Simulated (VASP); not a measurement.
GaAs: relaxation of cell and atoms with AM05

GaAs:

```
CELL_PARAMETERS angstrom
3.99359 0.00000 0.00000
-1.99680 3.45855 0.00000
0.00000 0.00000 6.58611
ATOMIC_POSITIONS crystal
As 0.66667 0.33333 0.87402
As 0.33333 0.66667 0.37402
Ga 0.66667 0.33333 0.49998
Ga 0.33333 0.66667 0.99998
```

Measurements of this composition are mostly on another form, of space group No. 216.

```json
{"Program": "VASP 6.6.1", "Task": "relaxation of cell and atoms", "Functional": "AM05", "Potentials or basis": "VASP PAW PBE potentials, release 64 (As, Ga_d)", "Cutoff": "600 eV", "k mesh": "8 × 8 × 4", "Occupations": "fermi-dirac, width 0.05 eV", "Spin": "no spin polarisation", "Further INCAR settings": "ALGO = Normal; EDIFF = 1e-06; IBRION = 2; EDIFFG = -0.02; NSW = 40; ISIF = 3"}
```

```json
{
  "Relaxed volume": "22.78 Å³/atom",
  "Relaxed cell": "a = 3.998 Å, b = 3.998 Å, c = 6.584 Å, α = 90.00°, β = 90.00°, γ = 120.00°",
  "Space group after relaxing (to 0.05 Å)": "P6_3mc (No. 186)",
  "Energy gained by relaxing": "0.0 meV/atom",
  "Ionic steps": "2",
  "Pressure after relaxing": "-0.1 GPa",
  "Largest force after relaxing": "0.011 eV/Å",
  "Band gap on the k mesh": "0.45 eV, direct"
}
```

Forces on the atoms (eV/Å):
```
As   0.000  0.000  0.011
As   0.000  0.000  0.011
Ga   0.000  0.000 -0.011
Ga   0.000  0.000 -0.011
```

Final structure:
```
CELL_PARAMETERS angstrom
3.99771 0.00000 0.00000
-1.99886 3.46212 0.00000
0.00000 0.00000 6.58449
ATOMIC_POSITIONS crystal
As 0.66667 0.33333 0.87399
As 0.33333 0.66667 0.37399
Ga 0.66667 0.33333 0.50001
Ga 0.33333 0.66667 0.00001
```

Levels at points of the mesh, in eV from the valence-band top:
```csv
k point,band 14,band 15,band 16,band 17,band 18,band 19,band 20,band 21,band 22
"(0.00, 0.00, 0.00)",-1.25,-1.25,-0.18,0.00,0.00,0.45,0.67,3.45,3.45
"(0.50, 0.00, 0.00)",-5.84,-4.12,-2.72,-2.42,-1.22,1.31,2.28,3.79,4.53
"(0.00, 0.00, 0.50)",-4.26,-0.72,-0.72,-0.72,-0.72,1.41,1.41,4.27,4.27
"(0.50, 0.00, 0.50)",-6.73,-2.21,-2.21,-2.10,-2.10,1.28,1.28,2.90,2.90
```

Run time: 100 s on 1 thread of Intel(R) Xeon(R) Platinum 8488C (Sapphire Rapids), with other jobs on the host, peak memory 0.26 GiB.

Caveat: the PAW data sets were made with another functional, which shifts forces and pressure a little. A k mesh can miss the band edges.
